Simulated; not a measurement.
# ZrGa3 under changes of volume

One of the cells (17.206 Å³/atom); the others are scaled copies at fixed shape and fractional positions:

```
CELL_PARAMETERS angstrom
-1.98550 1.98550 4.36450
1.98550 -1.98550 4.36450
1.98550 1.98550 -4.36450
ATOMIC_POSITIONS crystal
Zr 0.00000 0.00000 0.00000
Ga 0.25000 0.75000 0.50000
Ga 0.75000 0.25000 0.50000
Ga 0.50000 0.50000 0.00000
```

| Item | Value |
| --- | --- |
| Program | unnamed code |
| Functional | PBE |
| Potentials or basis | built-in PAW |
| Cutoff | 420 eV (not typed: the program's choice for these potentials) |
| k mesh | 9 × 9 × 9 |
| Occupations | fermi-dirac, width 0.05 eV |
| Spin | no spin polarisation |

```csv
volume (Å³/atom),energy over the lowest point (meV/atom),pressure (GPa)
16.173,40.23,9.9
16.518,22.12,7.1
16.862,9.78,4.5
17.206,2.59,2.3
17.550,0.00,0.2
17.894,?,?
18.238,6.88,-3.3
```

Question: What does the run at 17.894 Å³/atom give?

Answer: Energy over the lowest point 1.57 meV/atom; pressure -1.6 GPa.

Worked out: A Birch-Murnaghan fit of order 3 (a polynomial in V^(-2/3)) to the other rows has its minimum at 17.59 Å³/atom with B0 = V·E''(V) = 98 GPa and B' = 4.4 at fixed shape and positions, which overstates the stiffness. It gives 1.57 meV/atom at 17.894 Å³/atom, against the run's 1.57, and -dE/dV = -1.6 GPa, against -1.6.

Energies are extrapolated to zero smearing.

Run times: 7 timed runs behind this (PBE single point; inputs of 4 atoms) took 3.6 to 4.9 s of wall time each (median 4.2 s), on 2 threads of Arm Neoverse V2. Launch command: `dft run input.yaml --threads 2 --pin off --max-ram 5120MiB --backend cpu --events-out ev --progress --plain --runs-dir out`. The hosts were shared with other jobs. The program was a development build.
